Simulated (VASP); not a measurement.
The system is MgO2.

```
Mg O
1.0
     4.82861    0.00000    0.00000
     0.00000    4.82861    0.00000
     0.00000    0.00000    4.82861
Mg O
4 8
Direct
  0.00000 0.00000 0.00000
  0.50000 0.00000 0.50000
  0.50000 0.50000 0.00000
  0.00000 0.50000 0.50000
  0.58942 0.91058 0.08942
  0.91058 0.08942 0.58942
  0.08942 0.58942 0.91058
  0.41058 0.41058 0.41058
  0.58942 0.58942 0.58942
  0.91058 0.41058 0.08942
  0.08942 0.91058 0.41058
  0.41058 0.08942 0.91058
```

The cell is a database's computed one.

```yaml
Program: VASP 6.6.1
Task: relaxation of cell and atoms
Functional: PBE
Potentials_or_basis: VASP PAW PBE potentials, release 54 (Mg, O)
Cutoff: 600 eV
k_mesh: 6 × 6 × 6
Occupations: fermi-dirac, width 0.05 eV
Spin: no spin polarisation
```

At the start: pressure 5.0 GPa; volume 9.38 Å³/atom.

Task: How do energy, volume and symmetry change on relaxing?

Result: Over 5 steps the energy falls by 5.1 meV/atom and the volume is 9.72 Å³/atom (+3.6 %); space group Pa-3 (No. 205, to 0.05 Å).

The path:
| step | energy change (eV) | largest force (eV/Å) | pressure (GPa) | volume (Å³) |
| --- | --- | --- | --- | --- |
| 1 | 0.0000 | 0.0733 | 5.03 | 112.58 |
| 2 | -0.0475 | 0.3451 | -1.41 | 117.45 |
| 3 | -0.0548 | 0.2390 | 0.23 | 116.11 |
| 4 | -0.0580 | 0.1741 | -0.13 | 117.01 |
| 5 | -0.0611 | 0.0001 | 0.03 | 116.64 |

Final structure:
```yaml
crystal:
  lattice:
    - [4.88600, 0.00000, 0.00000]
    - [0.00000, 4.88600, 0.00000]
    - [0.00000, 0.00000, 4.88600]
  atoms:
    - { symbol: Mg, position: [0.00000, 0.00000, 0.00000] }
    - { symbol: Mg, position: [0.50000, 0.00000, 0.50000] }
    - { symbol: Mg, position: [0.50000, 0.50000, 0.00000] }
    - { symbol: Mg, position: [0.00000, 0.50000, 0.50000] }
    - { symbol: O, position: [0.58900, 0.91100, 0.08900] }
    - { symbol: O, position: [0.91100, 0.08900, 0.58900] }
    - { symbol: O, position: [0.08900, 0.58900, 0.91100] }
    - { symbol: O, position: [0.41100, 0.41100, 0.41100] }
    - { symbol: O, position: [0.58900, 0.58900, 0.58900] }
    - { symbol: O, position: [0.91100, 0.41100, 0.08900] }
    - { symbol: O, position: [0.08900, 0.91100, 0.41100] }
    - { symbol: O, position: [0.41100, 0.08900, 0.91100] }
```

Cost: the PBE cell relaxation behind this (12 atoms in its input) needed 4.9 min on one MPI rank of Intel Xeon Platinum 8488C (Sapphire Rapids). Command: `mpirun -np 1 vasp_std > vasp.out`. The host was shared with other jobs.
